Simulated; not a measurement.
A plane-wave DFT run (scalar-relativistic PAW potentials unless the input names others): input and command.

```yaml
crystal:
  lattice:
    - [-4.514603209, 0.0, 0.0]
    - [-2.2573016045, -3.909761067, 0.0]
    - [0.0, 0.0, 17.9972313645]
  atoms:
    - { symbol: Ba, position: [0.0, 1.0, 0.0] }
    - { symbol: Ba, position: [0.0, 1.0, 0.5] }
    - { symbol: Ba, position: [0.0, 0.0, 0.25] }
    - { symbol: Ba, position: [0.0, 0.0, 0.75] }
    - { symbol: Ag, position: [0.3333333333, 0.3333333333, 0.375] }
    - { symbol: Ag, position: [0.3333333333, 0.3333333333, 0.875] }
    - { symbol: Ag, position: [0.6666666667, 0.6666666667, 0.125] }
    - { symbol: Ag, position: [0.6666666667, 0.6666666667, 0.625] }
    - { symbol: P, position: [0.3333333333, 0.3333333333, 0.125] }
    - { symbol: P, position: [0.3333333333, 0.3333333333, 0.625] }
    - { symbol: P, position: [0.6666666667, 0.6666666667, 0.375] }
    - { symbol: P, position: [0.6666666667, 0.6666666667, 0.875] }
basis:
  ecutwfc: 420
kpoints:
  mp_grid: { grid: [9, 9, 2] }
hamiltonian:
  xc: pbe
scf:
  occupations: { method: gaussian, width: 0.03 }
  convergence: { dr2_threshold: 1.0e-14 }
  max_iter: 50
output:
  forces: true
  eigenvalues: true
  stress: true
```

```bash
dft run input.yaml --threads 2 --pin off --max-ram 5120MiB --backend cpu --events-out ev --progress --plain --runs-dir out
```

Abridged log:
```
Basis set: ecut = 420 eV, 6175 PW (Γ), exchange–correlation on 64×64×250 points (8 copies of the dense FFT grid, shifted against one another)
Bands: 82, of which v1, the nominal top of the filled ones, is band 68 counted from 1 (67 counted from 0)
Symmetry: 48 space group operations
k-points: 24 of 162
SCF iter   1: F=—  HF=-57192.342949 eV  |F-HF|=—  |Δ(HF+E_count)|=         —  Δρ=1.45e-3  dr2=1.01e-2  ethr=1.77e-3  ⟨swp⟩=10.3  Hψ=9941  notcnv=0  defer=22
SCF iter   2: F=—  HF=-57192.342062 eV  |F-HF|=—  |Δ(HF+E_count)|=   8.86e-4  Δρ=8.78e-4  dr2=3.11e-3  ethr=7.46e-6  ⟨swp⟩=2.9  Hψ=4501  notcnv=0  defer=132
SCF iter   3: F=—  HF=-57192.342406 eV  |F-HF|=—  |Δ(HF+E_count)|=   3.44e-4  Δρ=4.57e-4  dr2=9.97e-4  ethr=2.29e-6  ⟨swp⟩=2.0  Hψ=3161  notcnv=0  defer=77
automatic band count: iteration 3 solves 79 bands in place of 82: the levels show a gap, and the empty bands left out lie too high to hold charge; the band table lists the bands solved (type scf.n_extra_bands for more)
SCF iter   4: F=—  HF=-57192.342523 eV  |F-HF|=—  |Δ(HF+E_count)|=   1.17e-4  Δρ=1.29e-4  dr2=1.19e-4  ethr=7.33e-7  ⟨swp⟩=2.0  Hψ=2956  notcnv=0  defer=77
SCF iter   5: F=—  HF=-57192.342548 eV  |F-HF|=—  |Δ(HF+E_count)|=   2.49e-5  Δρ=3.45e-5  dr2=4.52e-6  ethr=8.79e-8  ⟨swp⟩=2.1  Hψ=3207  notcnv=0  defer=77
SCF iter   6: F=—  HF=-57192.342605 eV  |F-HF|=—  |Δ(HF+E_count)|=   5.73e-5  Δρ=1.01e-5  dr2=4.74e-7  ethr=3.32e-9  ⟨swp⟩=2.0  Hψ=3231  notcnv=0  defer=77
SCF iter   7: F=—  HF=-57192.342605 eV  |F-HF|=—  |Δ(HF+E_count)|=   8.63e-8  Δρ=2.34e-6  dr2=2.89e-8  ethr=3.49e-10  ⟨swp⟩=2.0  Hψ=3245  notcnv=0  defer=77
SCF iter   8: F=—  HF=-57192.342605 eV  |F-HF|=—  |Δ(HF+E_count)|=  8.22e-10  Δρ=4.82e-7  dr2=1.18e-9  ethr=2.13e-11  ⟨swp⟩=2.3  Hψ=3355  notcnv=0  defer=77
SCF iter   9: F=—  HF=-57192.342605 eV  |F-HF|=—  |Δ(HF+E_count)|=  2.26e-10  Δρ=1.73e-7  dr2=1.10e-10  ethr=8.71e-13 (applied; sched 1.00e-12)  ⟨swp⟩=2.8  Hψ=3398  notcnv=0  defer=81
SCF iter  10: F=—  HF=-57192.342605 eV  |F-HF|=—  |Δ(HF+E_count)|=  1.46e-11  Δρ=3.53e-8  dr2=4.60e-12  ethr=8.07e-14 (applied; sched 1.00e-12)  ⟨swp⟩=2.1  Hψ=3454  notcnv=0  defer=133
SCF iter  11: F=—  HF=-57192.342605 eV  |F-HF|=—  |Δ(HF+E_count)|=  2.18e-11  Δρ=4.97e-9  dr2=1.29e-13  ethr=3.38e-15 (applied; sched 1.00e-12)  ⟨swp⟩=2.1  Hψ=3466  notcnv=0  defer=133
SCF iter  12: F=-57192.342605 eV  HF=-57192.342605 eV  |F-HF|=2.18e-11  |Δ(HF+E_count)|=  7.28e-12  Δρ=1.27e-9  dr2=6.05e-15  ethr=1.00e-12  ⟨swp⟩=11.3  Hψ=10418  notcnv=0
SCF 1 converged in 12 iterations: F = -57192.342605 eV  dr2 = 6.05e-15
SCF converged after 12 iterations
Free energy (F): -57192.342605 eV
Harris-Foulkes:  -57192.342605 eV  (|F-HF|=2.18e-11)
Internal energy: -57192.342605 eV  (E = F + TS)
E sigma→0 (E₀):  -57192.342605 eV
Fermi energy:    10.501925 eV
--- Forces (eV/Å), atoms counted from 1 ---
  atom   1  Ba     0.00000000     0.00000000     0.00000000
  atom   2  Ba     0.00000000     0.00000000     0.00000000
  atom   3  Ba     0.00000000     0.00000000     0.00000000
  atom   4  Ba     0.00000000     0.00000000     0.00000000
  atom   5  Ag     0.00000000     0.00000000     0.00000000
  atom   6  Ag     0.00000000     0.00000000     0.00000000
  atom   7  Ag     0.00000000     0.00000000     0.00000000
  atom   8  Ag     0.00000000     0.00000000     0.00000000
  atom   9  P      0.00000000     0.00000000     0.00000000
  atom  10  P      0.00000000     0.00000000     0.00000000
  atom  11  P      0.00000000     0.00000000     0.00000000
  atom  12  P      0.00000000     0.00000000     0.00000000
--- Stress (GPa, compression-positive) ---
       -0.017397       0.000000       0.000000
        0.000000      -0.017397       0.000000
        0.000000       0.000000      -0.019455
  P = ⅓ Tr σ = -0.0181 GPa (-0.181 kbar)
```

One setting here is needlessly strict: a threshold far tighter than needed (scf.convergence.dr2_threshold: not typed → 1e-14). It leaves the result as it was and can only cost iterations: the run converged in 12 SCF iterations (reference: 7) with an energy at zero smearing within 0.01 meV/atom of the reference's, pressure -0.02 GPa, largest force 0.000 eV/Å, gap on the mesh 0.28 eV. A reference run from the same start on usual settings converged with pressure -0.02 GPa, largest force 0.000 eV/Å, gap on the mesh 0.28 eV.

It took 26 s on 2 threads of Arm Neoverse V2, with other jobs on the host, peak memory 0.9 GiB.